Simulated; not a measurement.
A 6-atom cell of SnS₂ (P6_3mc) from a materials database at its r2SCAN+rVV10 geometry, run at 4 levels of theory. Calculated for a static, non-magnetic cell.

The LDA input:
```yaml
crystal:
  lattice:
    - [3.6608685857, 0.0, 0.0]
    - [-1.8304342928, 3.1704051951, 0.0]
    - [0.0, 0.0, 11.9399499357]
  atoms:
    - { symbol: Sn, position: [0.3333333333, 0.6666666667, 0.6250356552] }
    - { symbol: Sn, position: [0.6666666667, 0.3333333333, 0.1250356552] }
    - { symbol: S, position: [0.6666666667, 0.3333333333, 0.7476054863] }
    - { symbol: S, position: [0.3333333333, 0.6666666667, 0.2476054863] }
    - { symbol: S, position: [0.0, 0.0, 0.0023608585] }
    - { symbol: S, position: [0.0, 0.0, 0.5023608585] }
kpoints:
  mp_grid: { grid: [12, 12, 2] }
  band_path:
    path:
      - [0.0, 0.0, 0.0]
      - [0.5, 0.0, 0.0]
      - [0.3333333333, 0.3333333333, 0.0]
      - [0.0, 0.0, 0.5]
      - [0.5, 0.0, 0.5]
      - [0.3333333333, 0.3333333333, 0.5]
      - [-0.109375, 0.21875, 0.0]
      - [0.0, 0.5, 0.0]
    npoints: 1
hamiltonian:
  xc: lda
scf:
  occupations: { method: fixed }
  n_extra_bands: 5
output:
  forces: true
  stress: true
  eigenvalues: true
```

Main results, then, where recorded, the levels near the gap in eV from the Fermi energy (columns number the bands from 0), one row a point of the path (Γ, M, K, A, L, H, K–Γ (0.67), M):
```
Crystal: 6 atoms, lattice volume = 138.580 Å³
Symmetry: 12 space group operations
Space group: P63mc (ITA 186)
```
```
Basis set: ecut = 420 eV, 2691 PW (Γ)
k-points: 38 of 288
SCF converged after 7 iterations
Free energy (F): -15239.563003 eV
Fermi energy:    5.994525 eV
--- Forces (eV/Å), atoms counted from 1 ---
  atom   1  Sn      0.00000      0.00000      0.00089
  atom   2  Sn      0.00000      0.00000      0.00089
  atom   3  S       0.00000      0.00000    -0.04092
  atom   4  S       0.00000      0.00000    -0.04092
  atom   5  S       0.00000      0.00000      0.03997
  atom   6  S       0.00000      0.00000      0.03997
--- Stress (GPa, compression-positive) ---
       -1.839693       0.000000       0.000000
        0.000000      -1.839693       0.000000
        0.000000       0.000000      -1.291043
  P = ⅓ Tr σ = -1.6568 GPa (-16.568 kbar)
```
```tsv
band_21	band_22	band_23	band_24	band_25	band_26	band_27	band_28
-0.327	-0.327	-0.211	-0.211	-0.015	1.689	2.856	3.418
-2.161	-0.878	-0.579	-0.354	-0.276	1.086	1.473	4.282
-3.308	-1.302	-0.886	-0.886	-0.341	2.529	2.529	5.277
-0.688	-0.263	-0.263	-0.263	-0.263	2.401	2.401	3.477
-2.224	-0.772	-0.772	-0.426	-0.426	1.398	1.398	4.380
-3.409	-0.816	-0.816	-0.813	-0.813	2.411	2.411	5.900
-0.914	-0.696	-0.563	-0.495	0.004	2.765	2.817	4.719
-2.161	-0.878	-0.579	-0.354	-0.276	1.086	1.473	4.282
```

LDA gives an indirect gap of 1.08 eV, from K–Γ (0.67 of the way from K) to M; the least direct gap is 1.36 eV at M.

Q: Another run on the same cell gave
```
Basis set: ecut = 420 eV, 2691 PW (Γ)
k-points: 38 of 288
SCF converged after 9 iterations
Free energy (F): -15663.156003 eV
Fermi energy:    6.876831 eV
--- Forces (eV/Å), atoms counted from 1 ---
  atom   1  Sn      0.00000      0.00000    -0.00014
  atom   2  Sn      0.00000      0.00000    -0.00014
  atom   3  S       0.00000      0.00000      0.21616
  atom   4  S       0.00000      0.00000      0.21616
  atom   5  S       0.00000      0.00000    -0.21601
  atom   6  S       0.00000      0.00000    -0.21601
--- Stress (GPa, compression-positive) ---
        3.008409       0.000000       0.000000
        0.000000       3.008409       0.000000
        0.000000       0.000000       3.150035
  P = ⅓ Tr σ = 3.0556 GPa (30.556 kbar)
```
```tsv
band_42	band_43	band_44	band_45	band_46	band_47	band_48	band_49	band_50	band_51	band_52	band_53	band_54	band_55	band_56	band_57
-1.017	-1.017	-0.972	-0.972	-0.904	-0.904	-0.859	-0.859	-0.672	-0.672	1.279	1.279	2.373	2.373	2.934	2.934
-2.766	-2.766	-1.515	-1.515	-1.230	-1.230	-1.017	-1.017	-0.934	-0.934	0.626	0.626	0.993	0.993	3.813	3.813
-3.896	-3.862	-1.919	-1.919	-1.522	-1.522	-1.513	-1.511	-1.003	-1.003	2.010	2.014	2.014	2.021	4.794	4.794
-1.266	-1.266	-0.955	-0.955	-0.955	-0.955	-0.908	-0.908	-0.908	-0.908	1.935	1.935	1.935	1.935	2.989	2.989
-2.828	-2.828	-1.400	-1.400	-1.400	-1.400	-1.083	-1.083	-1.083	-1.083	0.911	0.911	0.911	0.911	3.915	3.915
-3.995	-3.995	-1.465	-1.465	-1.456	-1.456	-1.447	-1.447	-1.445	-1.445	1.909	1.909	1.914	1.914	5.312	5.312
-1.553	-1.547	-1.340	-1.337	-1.214	-1.207	-1.149	-1.148	-0.661	-0.660	2.250	2.252	2.305	2.307	4.149	4.179
-2.766	-2.766	-1.515	-1.515	-1.230	-1.230	-1.017	-1.017	-0.934	-0.934	0.626	0.626	0.993	0.993	3.813	3.813
```
Which level of theory and mesh gave it?

A: It is PBE+SOC, on 12×12×2; the blocks that differ from the first input, but for the band path:
```yaml
hamiltonian:
  xc: pbe
scf:
  occupations: { method: fermi_dirac, width: 0.02 }
  n_extra_bands: 10
magnetization:
  noncollinear: true
  spin_orbit: true
```
The PBE+SOC gap is indirect, 1.29 eV (K–Γ (0.67 of the way from K) to M), below the direct gap of 1.56 eV at M. The mean pressure at these positions is +3.06 GPa, compression counted positive.

Q: In the first input these blocks are replaced (the band path and keys that only write files left aside):
```yaml
hamiltonian:
  xc: r2scan
```
What comes out?

A:
```
Basis set: ecut = 500 eV, 3547 PW (Γ)
k-points: 38 of 288
SCF converged after 7 iterations
Free energy (F): -15703.472106 eV
Fermi energy:    5.954894 eV
--- Forces (eV/Å), atoms counted from 1 ---
  atom   1  Sn      0.00000      0.00000    -0.00188
  atom   2  Sn      0.00000      0.00000    -0.00188
  atom   3  S       0.00000      0.00000    -0.03705
  atom   4  S       0.00000      0.00000    -0.03705
  atom   5  S       0.00000      0.00000      0.03894
  atom   6  S       0.00000      0.00000      0.03894
--- Stress (GPa, compression-positive) ---
        0.885054       0.000000       0.000000
        0.000000       0.885054       0.000000
        0.000000       0.000000       0.856825
  P = ⅓ Tr σ = 0.8756 GPa (8.756 kbar)
```
```tsv
band_21	band_22	band_23	band_24	band_25	band_26	band_27	band_28
-0.346	-0.346	-0.231	-0.231	-0.009	2.404	3.464	4.142
-2.145	-0.869	-0.586	-0.353	-0.288	1.593	1.972	5.004
-3.330	-1.280	-0.869	-0.869	-0.348	3.015	3.015	6.004
-0.696	-0.282	-0.282	-0.282	-0.282	3.030	3.030	4.210
-2.219	-0.738	-0.738	-0.435	-0.435	1.876	1.876	5.083
-3.429	-0.806	-0.806	-0.804	-0.804	2.913	2.913	6.606
-0.908	-0.690	-0.555	-0.500	0.003	3.287	3.358	5.412
-2.145	-0.869	-0.586	-0.353	-0.288	1.593	1.972	5.004
```
The r2SCAN gap is indirect, 1.59 eV (K–Γ (0.67 of the way from K) to M), below the direct gap of 1.88 eV at M. With the atoms held, the mean pressure is +0.88 GPa (compression positive).

HSE06. Against the first input these blocks differ (the band path and keys that only write files left aside):
```yaml
kpoints:
  mp_grid: { grid: [6, 6, 2] }
hamiltonian:
  xc: hse06
```

```
Basis set: ecut = 420 eV, 2691 PW (Γ)
k-points: 14 of 72
Exchange kernel: α = 0.2500, screened, ω = 0.2079 Å⁻¹, Wigner–Seitz truncation, v(0) = 1046.3654 eV·Å³, q-mesh 6×6×2
hybrid outer 1: dexx = +2.134e-2 eV, tail = 1.01e-4 eV
hybrid outer 2: dexx = +1.187e-6 eV, tail = 3.60e-8 eV, Δε = 2.78e-3 eV, ΔF = 2.40e-3 eV/Å
hybrid SCF converged: 2 outer / 11 inner (+3 warm-up)
Free energy (F): -15669.330099 eV
Fermi energy:    5.550532 eV
--- Forces (eV/Å), atoms counted from 1 ---
  atom   1  Sn      0.00000      0.00000    -0.00474
  atom   2  Sn      0.00000      0.00000    -0.00474
  atom   3  S       0.00000      0.00000    -0.26131
  atom   4  S       0.00000      0.00000    -0.26131
  atom   5  S       0.00000      0.00000      0.26607
  atom   6  S       0.00000      0.00000      0.26607
--- Stress (GPa, compression-positive) ---
       -0.099238       0.000000       0.000000
        0.000000      -0.099238       0.000000
        0.000000       0.000000      -0.081904
  P = ⅓ Tr σ = -0.0935 GPa (-0.935 kbar)
```
```tsv
band_21	band_22	band_23	band_24	band_25	band_26	band_27	band_28
-0.267	-0.267	-0.144	-0.144	-0.009	2.926	4.066	4.624
-2.272	-0.902	-0.530	-0.356	-0.216	2.172	2.567	5.536
-3.470	-1.319	-0.874	-0.874	-0.330	3.692	3.692	6.596
-0.658	-0.199	-0.199	-0.199	-0.199	3.585	3.585	4.689
-2.348	-0.752	-0.752	-0.371	-0.371	2.462	2.462	5.641
-3.571	-0.813	-0.813	-0.813	-0.813	3.582	3.582	7.261
-0.896	-0.647	-0.487	-0.434	0.024	3.944	4.011	6.000
-2.272	-0.902	-0.530	-0.356	-0.216	2.172	2.567	5.536
```

The HSE06 gap is indirect, 2.15 eV (K–Γ (0.67 of the way from K) to M), below the direct gap of 2.39 eV at M. The mean stress, -0.1 GPa, is small, and the program warns that its thresholds are loose for a hybrid's stress.

Small level splittings and stresses of the hybrids carry the error of their coarser meshes.

Totals of different functionals, or with and without spin-orbit coupling, can't be compared.

Only the levels marked +SOC include spin-orbit coupling.

The meshes of the hybrids are coarse, so their gaps aren't converged to the digits shown.

Time and hardware: 7 timed runs behind this (inputs of 6 atoms) took 8.8 s to 3.5 min of wall time each (median 53 s), on 4 threads of Arm Neoverse N1. Of these: LDA single point, 8.8 s; PBE band structure, 17 s; r2SCAN single point, 18 s; r2SCAN+rVV10 relaxation, 95 s; HSE06 single point, 3.5 min. Launch command: `dft run input.yaml --threads 4 --pin off --max-ram 7372MiB --backend cpu --events-out ev --progress --plain --runs-dir out`. Each time covers all that its run computed. The hosts were shared, so the times are rough. The program was a development build.
